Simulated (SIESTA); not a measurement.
Crystal: TiRu.

```
Ru Ti
1.0
     3.06700    0.00000    0.00000
     0.00000    3.06700    0.00000
     0.00000    0.00000    3.06700
Ru Ti
1 1
Direct
  0.00000 0.00000 0.00000
  0.50000 0.50000 0.50000
```

- Program: SIESTA 5.4.2
- Task: single point
- Functional: PBE
- Potentials or basis: PseudoDojo 0.4 standard (PBE files)
- Basis: DZP (energy shift 0.002 Ry)
- Grid cutoff: 800 Ry
- Energy shift: 0.002 Ry
- k mesh: 9 × 9 × 9
- Occupations: fermi-dirac, width 0.05 eV
- Spin: no spin polarisation

On this cell: pressure 3.5 GPa; largest force zero by symmetry; band gap on the k mesh none (metal or under the smearing width).

The same run follows on a disturbed copy (atoms moved at random, drawn with an rms of 0.05 Å):

```xyz
2
Lattice="3.0670 0.0000 0.0000 0.0000 3.0670 0.0000 0.0000 0.0000 3.0670" Properties=species:S:1:pos:R:3 pbc="T T T"
Ru   -0.0343    0.0528   -0.0056
Ti    1.4924    1.4920    1.5367
```

Task: What changes?

Result: The energy (extrapolated to zero smearing) moves by +15.2 meV/atom; pressure 4.2 GPa; largest force 0.652 eV/Å; band gap on the k mesh none (metal or under the smearing width).

Forces in eV/Å, atoms in the order of the input:
```
Ru  -0.046 -0.648  0.060
Ti   0.046  0.647 -0.061
```

Stress tensor (GPa, compression positive):
```
 4.30  0.03  0.00
 0.03  3.89 -0.05
 0.00 -0.05  4.29
```

Caveats: semicore shells carry a single zeta, which can move pressures by several GPa and volumes by a few percent; the basis of atomic orbitals isn't converged, which shifts pressures, moduli and gaps.

Timing: of two timed runs behind this (PBE single point; inputs of 2 atoms), the shorter took 2 min of wall time and the longer 2.1 min, on one thread of Arm Neoverse V1. Launch command of the longer: `siesta < TiRu.fdf > TiRu.out 2>&1`. The hosts were shared with other jobs, which can slow a run.
